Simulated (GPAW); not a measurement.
Runs of GPAW 26.7.0 on Ti. It takes space group Im-3m (No. 229, cubic). Conventional cell: a = 3.282 Å, b = 3.282 Å, c = 3.282 Å, α = 90.00°, β = 90.00°, γ = 90.00°. Ti (site symmetry m-3m) has 8 Ti at 2.84 Å as nearest neighbours. This isn't the form of Ti at room conditions, which is hcp.

```csv
task,level,potentials or basis,cell,band path,band points,optimizer,fmax,max steps,gap on the mesh (eV),pressure (GPa),relaxed volume (Å³/atom)
band structure,RPBE,"the program's PAW data sets (release 1.2.1) made for this functional, pw",as given,"GHNGPH,PN",60,-,-,-,-,(b),-
band structure,r2SCAN,"GPAW PAW data sets (gpaw-data 1.2.1), pw",as given,"GHNGPH,PN",60,-,-,-,-,-3.1,-
relaxation of cell and atoms,revPBE,"the program's PAW data sets (release 1.2.1) made for this functional, pw",relaxed,-,-,BFGS,0.02 eV/Å,40,none,0.0,(a)
relaxation of cell and atoms,RPBE,"the program's PAW data sets (release 1.2.1) made for this functional, pw",relaxed to 20 GPa,-,-,FIRE,0.02 eV/Å,100,none,20.0,-
relaxation of cell and atoms,LDA,"the program's PAW data sets (release 1.2.1) made for this functional, pw",relaxed to 10 GPa,-,-,LBFGS,0.01 eV/Å,40,none,10.0,-
relaxation of cell and atoms,BLYP,"PAW data sets generated in the run's folder for this functional, pw",relaxed,-,-,BFGS,0.02 eV/Å,40,none,0.0,17.52
band structure,LDA,"the program's PAW data sets (release 1.2.1) made for this functional, pw",as given,"GHNGPH,PN",80,-,-,-,-,-11.4,-
band structure,PBEsol,"PAW data sets generated in the run's folder for this functional, pw",as given,"GHNGPH,PN",100,-,-,-,-,-7.2,-
```

Alike in all rows: no spin polarisation; k mesh 11 × 11 × 11; cutoff (eV) 600; smearing fermi-dirac 0.05 eV.

**Question.** Estimate the missing entries.

**Answer.** (a) 17.55; (b) 0.1.

Caveats: the real-space grid changes only in steps as the cell moves (some runs); the PAW data sets were made with another functional, which shifts forces and pressure a little (some runs); the volume moved by over 15 % at a fixed basis, so the end points are rough (some runs).

A gap of «none» marks a metal or a gap under the smearing width.

Runs at the PBE level aren't shown here.

Run times: 8 timed runs behind this took 20 to 61 s of wall time each (median 30 s), on one thread of Arm Neoverse V1. Among them: RPBE band structure, 20 s; LDA band structure, 22 s; LDA cell relaxation, 30 s; revPBE cell relaxation, 31 s; RPBE cell relaxation, 46 s; r2SCAN band structure, 61 s. This isn't a like-for-like benchmark. The hosts were shared with other jobs.
